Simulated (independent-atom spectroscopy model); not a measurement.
**YbO: ion backscattering**

Material: YbO, density 10.938 g/cm³ (from a cell in the Crystallography Open Database). Calculated for a thin film: kinematic factor at the mean atomic weight, Rutherford cross section in the laboratory frame with L'Ecuyer screening, area = atoms × cross section. Energy loss, isotope splitting and nuclear resonances are left out, resolution is ideal, and atoms about as light as the ion give no peak.

Input settings:

```yaml
task: "rbs"
elements: ["Yb", "O"]
counts: [1, 1]
density: 10.938   # g/cm^3
ion: "Li"
ion_energy: 2.0   # MeV
scattering_angle: 150   # deg
```

Conditions: 2 MeV ⁷Li ions, scattering angle 150°.

```csv
energy (keV),assignment,relative intensity,kinematic factor,cross section (b/sr)
343,O,0.92,0.1716,0.147
1719,Yb,100.0,0.8595,16.0
```
